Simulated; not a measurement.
# Computed properties of LaZn

```
La Zn
1.0
     3.75622    0.00000    0.00000
     0.00000    3.75622    0.00000
     0.00000    0.00000    3.75622
La Zn
1 1
Direct
  0.00000 0.00000 0.00000
  0.50000 0.50000 0.50000
```

Atoms are numbered in the order listed.

The conventional cell has a = 3.756 Å, b = 3.756 Å, c = 3.756 Å, α = 90.00°, β = 90.00°, γ = 90.00°. La (atom 1) has 8 Zn at 3.25 Å as nearest neighbours. Around Zn (atom 2) lie 8 La at 3.25 Å.

The cell is the one relaxed in the Materials Project (mp-2615), not relaxed further here; entries there can be hypothetical.

No spin–orbit coupling, which matters for the heavy atoms here.

All numbers are computed: DFT, PBE, all-electron LAPW, scalar-relativistic; DFT, PBE, PAW with the program's default frozen-core files, scalar-relativistic.

For LAPW: a Γ-centred 9×9×9 k mesh, Fermi–Dirac smearing of 0.08 eV, basis error target 0.5 meV/atom, no spin polarisation. PAW takes a cutoff of 420 eV at this cell. The runs share mesh, smearing and spin set-up. Values come from LAPW unless marked.

```
Density of states at the Fermi level (0.2 eV bin) : 2.11 states/eV per cell
Volume per atom                                   : 178.8 bohr³
```

Problem. Give the computed value. Band gap.

Solution. none: with an odd electron count and no spin polarisation the bands can't all be full, a metal in this set-up (spin order or a larger cell could open a gap).

Problem. Predict this quantity. Pressure at this cell.

Solution. 0.44 GPa.

Problem. Bader charges (from the PAW run): what does the calculation give?

Solution. La1 +0.96, Zn2 -0.96 e.

Problem. Predict this quantity. Löwdin charges (with 0.27 e of the cell spilling out of the atomic basis, so their sizes and signs hang on that basis).

Solution. La1 -0.67, Zn2 0.94 e.

Run times: of two timed runs behind this (inputs of 2 atoms), the shorter needed 13 s of wall time and the longer 14 s, on one thread (processor not recorded). The program was a development build.
